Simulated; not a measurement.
Level of theory: DFT PBE+D3(BJ), scalar-relativistic, plane waves, PAW. Settings: cutoff 420 eV, Γ-centred meshes spaced at most about 0.3 Å⁻¹, and about 0.25 Å⁻¹ or finer for metals (2π included), Gaussian smearing. No spin polarisation.

All energies are static (0 K, no zero-point motion).

Problem. Order these relaxed structures of InP by energy, lowest first, with the energy over the lowest of them.
A. Space group P-6m2 (No. 187), hexagonal, a = 4.130 Å, c = 6.958 Å. Around In lie 3 P at 2.58 Å and 1 In at 2.79 Å; P is surrounded by 1 P at 2.22 Å and 3 In at 2.58 Å.
B. Space group Fm-3m (No. 225), cubic, a = 5.469 Å. Around In lie 6 P at 2.73 Å; P has 6 In at 2.73 Å.
C. Space group F-43m (No. 216), cubic, a = 5.894 Å. Around In lie 4 P at 2.55 Å; P has 4 In at 2.55 Å.

Solution. C (0 meV/atom), A (112 meV/atom), B (166 meV/atom). Forms: C zinc blende type, F-43m; A P-6m2; B rock salt type, Fm-3m. Counting P atoms around In (those within 1.25 times the shortest such distance or 1.15 times the sum of covalent radii): C has In 4; A has In 3; B has In 6. A holds P–P pairs (shortest 2.22 Å) (bonds between like non-metal atoms; other contacts aren't counted). Origin: A, invented; B, reached from a cell as deposited in COD; C, reached from a Materials Project cell. Shaken at random and relaxed again, A came back.

Cells without such a test can be saddle points. Some structure types and database cells were kept out of the candidates from the start, so a known form may be missing.
